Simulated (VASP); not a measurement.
# HfO2 (Fm-3m) in VASP: further runs

Runs on HfO2. Level: PBE+D3(BJ). Tasks: equation of state.

Everything below comes from runs of VASP 6.6.1. Logs are shortened: lines on timing, memory, paths and dates and some standing lists are left out, and cuts for length are marked.

**1. Starting point**

Symmetry: Fm-3m, No. 225, cubic system. The conventional cell has a = 5.047 Å, b = 5.047 Å, c = 5.047 Å, α = 90.00°, β = 90.00°, γ = 90.00°. Around Hf (site symmetry m-3m) lie 8 O at 2.19 Å. O (site symmetry -43m) is surrounded by 4 Hf at 2.19 Å.

Measurements of this composition are mostly on another form, of space group No. 14.

**2. Equation of state, PBE+D3(BJ), 10.28 Å³/atom (a relaxed cell with its volume scaled by 0.96)**

The input, INCAR:

```
  PREC = Accurate
  ENCUT = 520
  EDIFF = 1E-6
  ISMEAR = 0
  SIGMA = 0.02
  LREAL = False
  LASPH = True
  NELM = 100
  ALGO = Normal
  ISIF = 2
  LWAVE = False
  LCHARG = False
  GGA = PE
  IVDW = 12
```

The input, KPOINTS:

```
Automatic mesh
0
Gamma
  8 8 8
```

The input, POSCAR:

```
HfO2                                    
1.0
    0.0000000000      2.4892422994      2.4892422994
    2.4892422994      0.0000000000      2.4892422994
    2.4892422994      2.4892422994      0.0000000000
  Hf              O             
     1     2
Direct
     0.0000000000000000    0.0000000000000000    0.0000000000000000
     0.7500000000000000    0.7500000000000000    0.7500000000000000
     0.2500000000000000    0.2500000000000000    0.2500000000000000
```

Potentials or basis: VASP PAW PBE potentials, release 64 (Hf_pv, O).

Launch:

```sh
> cat potpaw_PBE.64/Hf_pv/POTCAR potpaw_PBE.64/O/POTCAR > POTCAR
> mpirun -np 1 vasp_std > vasp.out
```

OUTCAR:

```text
PREC = Accurate
   ENCUT = 520
   EDIFF = 1E-6
   ISMEAR = 0
   LREAL = False
   LASPH = True
   NELM = 100
   ISIF = 2
   GGA = PE
   IVDW = 12
 IVDW          = 12

 ion  position               nearest neighbor table
   1  0.000  0.000  0.000-   2 2.16   2 2.16   2 2.16   2 2.16   3 2.16   3 2.16   3 2.16   3 2.16

   2  0.750  0.750  0.750-   1 2.16   1 2.16   1 2.16   1 2.16
   3  0.250  0.250  0.250-   1 2.16   1 2.16   1 2.16   1 2.16

  LATTYP: Found a face centered cubic cell.
 ALAT       =     4.9784845988

  Lattice vectors:

 A1 = (   0.0000000000,   2.4892422994,   2.4892422994)
 A2 = (   2.4892422994,   0.0000000000,   2.4892422994)
 A3 = (   2.4892422994,   2.4892422994,   0.0000000000)

Analysis of symmetry for initial positions (statically):
=====================================================================
 Subroutine PRICEL returns:
 Original cell was already a primitive cell.

 Routine SETGRP: Setting up the symmetry group for a
 face centered cubic supercell.

 Subroutine GETGRP returns: Found 48 space group operations
 (whereof 48 operations were pure point group operations)
 out of a pool of 48 trial point group operations.

The static configuration has the point symmetry O_h .

Analysis of symmetry for dynamics (positions and initial velocities):
=====================================================================
 Subroutine PRICEL returns:
 Original cell was already a primitive cell.

 Routine SETGRP: Setting up the symmetry group for a
 face centered cubic supercell.

 Subroutine GETGRP returns: Found 48 space group operations
 (whereof 48 operations were pure point group operations)
 out of a pool of 48 trial point group operations.

The dynamic configuration has the point symmetry O_h .

 Subroutine INISYM returns: Found 48 space group operations
 (whereof 48 operations are pure point group operations),
 and found     1 'primitive' translations

----------------------------------------------------------------------------------------

                                     Primitive cell

  volume of cell :      30.8483

  direct lattice vectors                    reciprocal lattice vectors
     0.000000000  2.489242299  2.489242299    -0.200864335  0.200864335  0.200864335
     2.489242299  0.000000000  2.489242299     0.200864335 -0.200864335  0.200864335
     2.489242299  2.489242299  0.000000000     0.200864335  0.200864335 -0.200864335

  length of vectors
     3.520320220  3.520320220  3.520320220     0.347907234  0.347907234  0.347907234

  position of ions in fractional coordinates (direct lattice)
     0.000000000  0.000000000  0.000000000
     0.750000000  0.750000000  0.750000000
     0.250000000  0.250000000  0.250000000

  ion indices of the primitive-cell ions
   primitive index   ion index
                 1           1
                 2           2
                 3           3

----------------------------------------------------------------------------------------

 KPOINTS: Automatic mesh

Automatic generation of k-mesh.
 Grid dimensions read from file:
 generate k-points for:    8    8    8

 Generating k-lattice:

  Cartesian coordinates                     Fractional coordinates (reciprocal lattice)
    -0.025108042  0.025108042  0.025108042     0.125000000  0.000000000  0.000000000
     0.025108042 -0.025108042  0.025108042     0.000000000  0.125000000  0.000000000
     0.025108042  0.025108042 -0.025108042     0.000000000  0.000000000  0.125000000

  Length of vectors
     0.043488404  0.043488404  0.043488404

  Shift w.r.t. Gamma in fractional coordinates (k-lattice)
     0.000000000  0.000000000  0.000000000

 Subroutine IBZKPT returns following result:
 ===========================================

 Found     29 irreducible k-points:

 Following reciprocal coordinates:
            Coordinates               Weight
  0.000000  0.000000  0.000000      1.000000
  0.125000  0.000000  0.000000      8.000000
  0.250000  0.000000  0.000000      8.000000
  0.375000  0.000000  0.000000      8.000000
  0.500000  0.000000  0.000000      4.000000
  0.125000  0.125000  0.000000      6.000000
[... 16 lines left out ...]
  0.500000  0.250000  0.125000     48.000000
 -0.375000  0.250000  0.125000     24.000000
 [... further k-points ...]
   k-points           NKPTS =     29   k-points in BZ     NKDIM =     29   number of bands    NBANDS=     15
   number of dos      NEDOS =    301   number of ions     NIONS =      3
   total plane-waves  NPLWV =  21952
   dimension x,y,z NGX =    28 NGY =   28 NGZ =   28
   dimension x,y,z NGXF=    56 NGYF=   56 NGZF=   56
   ions per type =               1   2
   NGX,Y,Z   is equivalent  to a cutoff of  13.22, 13.22, 13.22 a.u.
   NGXF,Y,Z  is equivalent  to a cutoff of  26.45, 26.45, 26.45 a.u.
 SYSTEM =  unknown system
   PREC   = accura    normal or accurate (medium, high low for compatibility)
   ISTART =      0    job   : 0-new  1-cont  2-samecut
   ICHARG =      2    charge: 1-file 2-atom 10-const
   ISPIN  =      1    spin polarized calculation?
   LNONCOLLINEAR =      F non collinear calculations
   LSORBIT =      F    spin-orbit coupling
   LASPH  =      T    aspherical Exc in radial PAW
   ENCUT  =  520.0 eV  38.22 Ry    6.18 a.u.   6.55  6.55  6.55*2*pi/ulx,y,z
   NELM   =    100;   NELMIN=  2; NELMDL= -5     # of ELM steps
   EDIFF  = 0.1E-05   stopping-criterion for ELM
   LREAL  =      F    real-space projection
   EDIFFG = 0.1E-04   stopping-criterion for IOM
   NSW    =      0    number of steps for IOM
   IBRION =     -1    ionic relax: 0-MD 1-quasi-New 2-CG
   NFREE  =      0    steps in history (QN), initial steepest desc. (CG)
   ISIF   =      2    stress and relaxation
   ISYM   =      2    0-nonsym 1-usesym 2-fastsym
   POTIM  = 0.5000    time-step for ionic-motion
   TEBEG  =    0.0;   TEEND  =   0.0 temperature during run
   PSTRESS=    0.0 pullay stress
   NELECT =      22.0000    total number of electrons
   NUPDOWN=      -1.0000    fix difference up-down
   EMIN   =  10.00;   EMAX   =-10.00  energy-range for DOS
   EFERMI =   0.00;   METHOD = LEGACY
   ISMEAR =     0;   SIGMA  =   0.02  broadening in eV -4-tet -1-fermi 0-gaus
   EFERMI_NEDOS =   21; number of points for ismear=-14 and -15
   IALGO  =     38    algorithm
   IMIX   =      4    mixing-type and parameters
     AMIX     =   0.40;   BMIX     =  1.00
     AMIX_MAG =   1.60;   BMIX_MAG =  1.00
  volume/ion in A,a.u.               =      10.28        69.39
  Fermi-wavevector in a.u.,A,eV,Ry     =   1.462644  2.763996 29.107307  2.139327
  Thomas-Fermi vector in A             =   2.578833
   LORBIT       =      0    0 simple, 1 ext, 2 COOP (PROOUT), +10 PAW based schemes
   GGA     = PE    functional components
   LHFCALC =     F    Hartree Fock is set to
   AEXX    =    0.0000 exact exchange contribution
   IVDW    =    12    specifies the selected vdW correction
   LEPSILON=     F    determine dielectric tensor
   LRPA    =     F    only Hartree local field effects (RPA)
 non-spin polarized calculation
 Gauss-broadening in eV      SIGMA  =   0.02
  energy-cutoff  :      520.00
  volume of cell :       30.85
 maximum number of plane-waves:       869
 NGX is ok and might be reduce to    28
   NGX = 13   NGY = 13   NGZ = 13

 number of electron      22.0000005 magnetization

 Free energy of the ion-electron system (eV)
  ---------------------------------------------------
  ext. energy  EPLUGINS =         0.00000000
  ---------------------------------------------------
  free energy    TOTEN  =       -30.16131748 eV

  energy without entropy =      -30.16131748  energy(sigma->0) =      -30.16131748

 E-fermi :   4.8536     XC(G=0): -12.1340

 val. band max:        4.7578409817   @ k =   0.5000   0.5000   0.0000
 cond. band min:       8.7064895977   @ k =   0.5000   0.5000   0.0000
 fundamental gap:      3.9486486160
 Fermi energy:         4.8536259289

 k-point     1 :       0.0000    0.0000    0.0000
  band No.  band energies     occupation
      1     -24.6802      2.00000
      2     -24.6802      2.00000
      3     -24.6802      2.00000
      4     -14.3233      2.00000
      5     -11.0100      2.00000
      6      -0.9303      2.00000
      7      -0.9303      2.00000
      8      -0.9303      2.00000
      9       4.1241      2.00000
     10       4.1241      2.00000
     11       4.1241      2.00000
     12       8.7672      0.00000
     13       8.7672      0.00000
     14      11.0349      0.00000
     15      15.8873      0.00000

 k-point     2 :       0.1250    0.0000    0.0000
  band No.  band energies     occupation
      1     -24.7689      2.00000
      2     -24.6896      2.00000
      3     -24.6896      2.00000
      4     -14.0839      2.00000
      5     -11.2037      2.00000
      6      -0.7690      2.00000
      7      -0.7690      2.00000
      8      -0.4691      2.00000
      9       3.6648      2.00000
     10       3.8181      2.00000
     11       3.8181      2.00000
     12       9.0912      0.00000
     13       9.0912      0.00000
     14      11.6388      0.00000
     15      15.1085      0.00000
[... 365 lines left out ...]
      3     -24.7662      2.00000
      4     -12.6393      2.00000
      5     -11.9907      2.00000
      6      -0.3425      2.00000
      7       0.2569      2.00000
      8       0.7902      2.00000
      9       2.5633      2.00000
     10       2.8334      2.00000
     11       3.7970      2.00000
     12       9.4577      0.00000
     13      10.0486      0.00000
     14      12.4322      0.00000
     15      13.3662      0.00000

 k-point    24 :      -0.3750    0.2500    0.1250
  band No.  band energies     occupation
      1     -25.1617      2.00000
      2     -24.9052      2.00000
      3     -24.7788      2.00000
      4     -12.5803      2.00000
      5     -11.9134      2.00000
      6      -0.3422      2.00000
      7       0.0777      2.00000
      8       1.0330      2.00000
      9       2.4477      2.00000
     10       3.3309      2.00000
     11       3.4724      2.00000
     12       9.5555      0.00000
     13      10.0131      0.00000
     14      12.2691      0.00000
     15      13.3556      0.00000

 [... further k-points ...]

------------------------ aborting loop because EDIFF is reached ----------------------------------------

 Edisp (eV)   -0.76118

 E8    (eV) :    -0.3328

  FORCE on cell =-STRESS in cart. coord.  units (eV):
  Direction    XX          YY          ZZ          XY          YZ          ZX
  --------------------------------------------------------------------------------------
  -------------------------------------------------------------------------------------
  Total       2.26994     2.26994     2.26994    -0.00000     0.00000     0.00000
  in kB     117.89430   117.89430   117.89430    -0.00000     0.00000     0.00000
  external pressure =      117.89 kB  Pullay stress =        0.00 kB

 VOLUME and BASIS-vectors are now :
 -----------------------------------------------------------------------------
  energy-cutoff  :      520.00
  volume of cell :       30.85
      direct lattice vectors                 reciprocal lattice vectors
     0.000000000  2.489242299  2.489242299    -0.200864335  0.200864335  0.200864335
     2.489242299  0.000000000  2.489242299     0.200864335 -0.200864335  0.200864335
     2.489242299  2.489242299  0.000000000     0.200864335  0.200864335 -0.200864335

 POSITION                                       TOTAL-FORCE (eV/Angst)
 -----------------------------------------------------------------------------------
      0.00000      0.00000      0.00000        -0.000000     -0.000000      0.000000
      3.73386      3.73386      3.73386        -0.000000     -0.000000     -0.000000
      1.24462      1.24462      1.24462         0.000000      0.000000     -0.000000
 -----------------------------------------------------------------------------------
    total drift:                                0.000000      0.000000      0.000000

  FREE ENERGIE OF THE ION-ELECTRON SYSTEM (eV)
  ---------------------------------------------------
  free  energy   TOTEN  =       -30.9224996667 eV

  energy  without entropy=      -30.9224996667  energy(sigma->0) =      -30.92249967
```

Run time: 14 s. Hardware: 1 thread of Intel Xeon Platinum 8259CL at 2.50GHz (Skylake/Cascade Lake), shared host; peak memory 0.17 GiB.

Results:

| Item | Value |
| --- | --- |
| Free energy | -30.9225 eV |
| Pressure | 11.8 GPa |
| Band gap on the k mesh | 3.95 eV, direct |
| Dispersion energy per atom | -0.254 eV |

Caveat: spin-orbit coupling is left out, which moves the levels of the heavy elements.

**3. Equation of state, PBE+D3(BJ), 10.50 Å³/atom (a relaxed cell with its volume scaled by 0.98)**

INCAR is that of step 2.

KPOINTS is that of step 2.

The input, POSCAR:

```
HfO2                                    
1.0
    0.0000000000      2.5064100301      2.5064100301
    2.5064100301      0.0000000000      2.5064100301
    2.5064100301      2.5064100301      0.0000000000
  Hf              O             
     1     2
Direct
     0.0000000000000000    0.0000000000000000    0.0000000000000000
     0.7500000000000000    0.7500000000000000    0.7500000000000000
     0.2500000000000000    0.2500000000000000    0.2500000000000000
```

Potentials or basis: VASP PAW PBE potentials, release 64 (Hf_pv, O).

Launch:

```sh
> cat potpaw_PBE.64/Hf_pv/POTCAR potpaw_PBE.64/O/POTCAR > POTCAR
> mpirun -np 1 vasp_std > vasp.out
```

It took 16 s on 1 thread of Intel Xeon Platinum 8259CL at 2.50GHz (Skylake/Cascade Lake), shared host; peak memory 0.17 GiB.

It converged, with:

```yaml
Free_energy: -30.9582 eV
Pressure: 5.7 GPa
Band_gap_on_the_k_mesh: 3.89 eV, direct
Dispersion_energy_per_atom: -0.248 eV
```

Caveat: spin-orbit coupling is left out, which moves the levels of the heavy elements.

**4. Equation of state, PBE+D3(BJ), 10.71 Å³/atom**

INCAR is that of step 3.

KPOINTS is that of step 3.

The input, POSCAR:

```
HfO2                                    
1.0
    0.0000000000      2.5233457468      2.5233457468
    2.5233457468      0.0000000000      2.5233457468
    2.5233457468      2.5233457468      0.0000000000
  Hf              O             
     1     2
Direct
     0.0000000000000000    0.0000000000000000    0.0000000000000000
     0.7500000000000000    0.7500000000000000    0.7500000000000000
     0.2500000000000000    0.2500000000000000    0.2500000000000000
```

Launch:

```sh
> cat potpaw_PBE.64/Hf_pv/POTCAR potpaw_PBE.64/O/POTCAR > POTCAR
> mpirun -np 1 vasp_std > vasp.out
```

It took 14 s on 1 thread of Intel Xeon Platinum 8259CL at 2.50GHz (Skylake/Cascade Lake), shared host; peak memory 0.17 GiB.

The run converged. Its results:

| Quantity | Value |
| --- | --- |
| Free energy | -30.9706 eV |
| Pressure | 0.1 GPa |
| Band gap on the k mesh | 3.84 eV, direct |
| Dispersion energy per atom | -0.243 eV |

Caveat: spin-orbit coupling is left out, which moves the levels of the heavy elements.

**5. Equation of state, PBE+D3(BJ), 10.93 Å³/atom (a relaxed cell with its volume scaled by 1.02)**

INCAR is that of step 4.

KPOINTS is that of step 4.

The input, POSCAR:

```
HfO2                                    
1.0
    0.0000000000      2.5400571328      2.5400571328
    2.5400571328      0.0000000000      2.5400571328
    2.5400571328      2.5400571328      0.0000000000
  Hf              O             
     1     2
Direct
     0.0000000000000000    0.0000000000000000    0.0000000000000000
     0.7500000000000000    0.7500000000000000    0.7500000000000000
     0.2500000000000000    0.2500000000000000    0.2500000000000000
```

Launch:

```sh
> cat potpaw_PBE.64/Hf_pv/POTCAR potpaw_PBE.64/O/POTCAR > POTCAR
> mpirun -np 1 vasp_std > vasp.out
```

Wall time 16 s (1 thread of Intel Xeon Platinum 8259CL at 2.50GHz (Skylake/Cascade Lake), shared host); peak memory 0.17 GiB.

The run converged. Its results:

| Item | Value |
| --- | --- |
| Free energy | -30.9621 eV |
| Pressure | -4.8 GPa |
| Band gap on the k mesh | 3.78 eV, direct |
| Dispersion energy per atom | -0.238 eV |

Caveat: spin-orbit coupling is left out, which moves the levels of the heavy elements.

**6. Equation of state, PBE+D3(BJ), 11.14 Å³/atom (a relaxed cell with its volume scaled by 1.04)**

INCAR is that of step 5.

KPOINTS is that of step 5.

The input, POSCAR:

```
HfO2                                    
1.0
    0.0000000000      2.5565514724      2.5565514724
    2.5565514724      0.0000000000      2.5565514724
    2.5565514724      2.5565514724      0.0000000000
  Hf              O             
     1     2
Direct
     0.0000000000000000    0.0000000000000000    0.0000000000000000
     0.7500000000000000    0.7500000000000000    0.7500000000000000
     0.2500000000000000    0.2500000000000000    0.2500000000000000
```

Potentials or basis: VASP PAW PBE potentials, release 64 (Hf_pv, O).

Launch:

```sh
> cat potpaw_PBE.64/Hf_pv/POTCAR potpaw_PBE.64/O/POTCAR > POTCAR
> mpirun -np 1 vasp_std > vasp.out
```

Run time: 14 s. Hardware: 1 thread of Intel Xeon Platinum 8259CL at 2.50GHz (Skylake/Cascade Lake), shared host; peak memory 0.17 GiB.

The run converged. Its results:

* Free energy: -30.9345 eV
* Pressure: -9.3 GPa
* Band gap on the k mesh: 3.73 eV, direct
* Dispersion energy per atom: -0.233 eV

Caveat: spin-orbit coupling is left out, which moves the levels of the heavy elements.

**7. Equation of state, PBE+D3(BJ)**

Potentials or basis: VASP PAW PBE potentials, release 64 (Hf_pv, O).

This step only gathers the single runs of the series.

Results:

```yaml
Equilibrium_volume: 10.73 Å³/atom
Bulk_modulus: 260 GPa
Pressure_derivative_of_the_bulk_modulus: "4.2 (rough: it moves with the points fitted)"
```

Energy against volume, from the lowest point:
| volume (Å³/atom) | energy (meV/atom) |
| --- | --- |
| 10.283 | 16.04 |
| 10.497 | 4.13 |
| 10.711 | 0.00 |
| 10.925 | 2.85 |
| 11.140 | 12.02 |

**8. For comparison**

An earlier run on the cell as given: functional PBE; potentials or basis VASP PAW PBE potentials, release 64 (Hf_pv, O); cutoff 520 eV; k mesh 9 × 9 × 9; occupations fermi-dirac, width 0.05 eV; no spin polarisation.

- Pressure: -6.0 GPa
- Band gap on the k mesh: 3.84 eV, indirect (least direct gap 3.95 eV)
